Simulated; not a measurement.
A plane-wave DFT run (scalar-relativistic PAW potentials unless the input names others): input and command.

```yaml
crystal:
  lattice:
    - [-2.7785823468, 0.0, 0.0]
    - [-1.3892911734, 4.4545295802, -4.7167054085]
    - [-1.3892911734, -4.4545295802, -4.7167054085]
  atoms:
    - { symbol: Se, position: [0.125, 0.9316696325, 0.8183303675] }
    - { symbol: Se, position: [0.625, 0.4316696325, 0.3183303675] }
    - { symbol: Se, position: [0.375, 0.5683303675, 0.6816696325] }
    - { symbol: Se, position: [0.875, 0.0683303675, 0.1816696325] }
basis:
  ecutwfc: 420
  ecutrho_ratio: 1
kpoints:
  mp_grid: { grid: [12, 12, 12] }
hamiltonian:
  xc: pbe
scf:
  occupations: { method: gaussian, width: 0.15 }
  max_iter: 75
output:
  forces: true
  eigenvalues: true
  stress: true
```

```bash
dft run input.yaml --threads 1 --pin off --max-ram 2560MiB --backend cpu --events-out ev --progress --plain --runs-dir out
```

Abridged log:
```
Basis set: ecut = 420 eV, 2297 PW (Γ), exchange–correlation on 32×72×72 points (8 copies of the dense FFT grid, shifted against one another)
Bands: 39, of which v1, the nominal top of the filled ones, is band 32 counted from 1 (31 counted from 0)
Symmetry: 16 space group operations
k-points: 280 of 1728
SCF iter   1: F=—  HF=-21878.868503 eV  |F-HF|=—  |Δ(HF+E_count)|=         —  Δρ=1.62e-3  dr2=1.91e-3  ethr=1.77e-3  ⟨swp⟩=6.3  Hψ=41469  notcnv=0
SCF iter   2: F=—  HF=-21878.870030 eV  |F-HF|=—  |Δ(HF+E_count)|=   1.53e-3  Δρ=5.01e-4  dr2=3.91e-4  ethr=2.99e-6  ⟨swp⟩=3.0  Hψ=22683  notcnv=0
SCF iter   3: F=—  HF=-21878.869928 eV  |F-HF|=—  |Δ(HF+E_count)|=   1.02e-4  Δρ=1.81e-4  dr2=4.17e-5  ethr=6.11e-7  ⟨swp⟩=3.0  Hψ=19627  notcnv=0
SCF iter   4: F=—  HF=-21878.869841 eV  |F-HF|=—  |Δ(HF+E_count)|=   8.73e-5  Δρ=4.54e-5  dr2=2.32e-6  ethr=6.51e-8  ⟨swp⟩=2.7  Hψ=17962  notcnv=0
SCF iter   5: F=-21878.869841 eV  HF=-21878.869841 eV  |F-HF|=1.96e-8  |Δ(HF+E_count)|=   1.92e-7  Δρ=6.65e-6  dr2=4.45e-8  ethr=3.62e-9  ⟨swp⟩=2.0  Hψ=13763  notcnv=0
SCF iter   6: F=-21878.869841 eV  HF=-21878.869841 eV  |F-HF|=5.89e-10  |Δ(HF+E_count)|=   1.00e-8  Δρ=1.16e-6  dr2=1.52e-9  ethr=6.96e-11  ⟨swp⟩=5.9  Hψ=47517  notcnv=0
SCF 1 converged in 6 iterations: F = -21878.869841 eV  dr2 = 1.52e-9
SCF converged after 6 iterations
Free energy (F): -21878.869841 eV
Harris-Foulkes:  -21878.869841 eV  (|F-HF|=5.89e-10)
Internal energy: -21878.844262 eV  (E = F + TS)
E sigma→0 (E₀):  -21878.857052 eV
Entropy (-TS):   -0.025579 eV (-6.395 meV/atom)
Fermi energy:    6.090453 eV
--- Forces (eV/Å), atoms counted from 1 ---
  atom   1  Se     0.00000000    -0.79214452     0.00000000
  atom   2  Se     0.00000000    -0.79214452     0.00000000
  atom   3  Se     0.00000000     0.79214452     0.00000000
  atom   4  Se     0.00000000     0.79214452     0.00000000
--- Stress (GPa, compression-positive) ---
       18.043331       0.000000       0.000000
        0.000000      15.822073       0.000000
        0.000000       0.000000      15.547414
  P = ⅓ Tr σ = 16.4709 GPa (164.709 kbar)
```

Q: What should be changed?

A: The fault is a density cutoff too low for products of the waves, which reach up to 4 times the waves' cutoff (basis.ecutrho_ratio: not typed → 1, the first being the value of the sound run). Setting it back cures it. The log, from which this was withheld above, says: «Warning: basis.ecutrho_ratio = 1 (ecutrho = 420 eV) is below the records' recommended 1680 eV» «settings of this run that can trade accuracy for cost: basis.ecutrho_ratio < 4. Do not mix this run's numbers with those of runs without the same settings; the input reference describes each key» The run converged all the same, with an energy at zero smearing 800 meV/atom below the reference's, pressure 16.47 GPa, largest force 0.792 eV/Å, no gap on the mesh, so convergence alone doesn't show that an input is right. A reference run from the same start on usual settings converged with pressure 0.13 GPa, largest force 0.046 eV/Å, no gap on the mesh.

It took 93 s on 1 thread of Arm Neoverse V1, with other jobs on the host, peak memory 1.1 GiB.